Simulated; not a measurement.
Crystal: TiNi.

```xyz
2
Lattice="2.9881 0.0000 0.0000 0.0000 2.9881 0.0000 0.0000 0.0000 2.9881" Properties=species:S:1:pos:R:3 pbc="T T T"
Ni    0.0000    0.0000    0.0000
Ti    1.4940    1.4940    1.4940
```

The cell comes from a database or a generator and needn't be the stable form of this composition.

Base run:

```yaml
Program: an electronic-structure code
Functional: PBE
Potentials_or_basis: built-in PAW
Cutoff: "420 eV (not typed: the program's choice for these potentials)"
k_mesh: 8 × 8 × 8
Occupations: fermi-dirac, width 0.05 eV
Spin: collinear spin, ferromagnetic start
Starting_moments: "[1.25, 1.25] μB"
Fixed_moment: 2.5 μB
```

Its results: pressure 10.3 GPa; site moments Ni +0.94; Ti +1.04 μB.

Question: After a change of settings the same cell gave: pressure 6.0 GPa; site moments Ni +0.57; Ti +0.67 μB. Which change was it?
A. fixed moment from 2.5 μB to 1 μB; moments at the start from [1.25, 1.25] to [0.5, 0.5]
B. fixed moment from 2.5 μB to 0.5 μB; moments at the start from [1.25, 1.25] to [0.25, 0.25]
C. fixed moment from 2.5 μB to 1.5 μB; moments at the start from [1.25, 1.25] to [0.75, 0.75]
D. fixed moment from 2.5 μB to 2 μB; moments at the start from [1.25, 1.25] to [1.0, 1.0]

Answer: C.

Caveats: the total moment is fixed, so each spin has its own Fermi level; the thresholds are loose for stress.

Time and hardware: 7 timed runs behind this (PBE single point; inputs of 2 atoms) took 1.9 to 2.5 s of wall time each (median 2.2 s), on 2 threads of Intel Xeon Platinum 8488C (Sapphire Rapids). Launch command: `dft run input.yaml --threads 2 --pin off --max-ram 5632MiB --backend cpu --events-out ev --progress --plain --runs-dir out`. The hosts were shared with other jobs. The program was a development build.
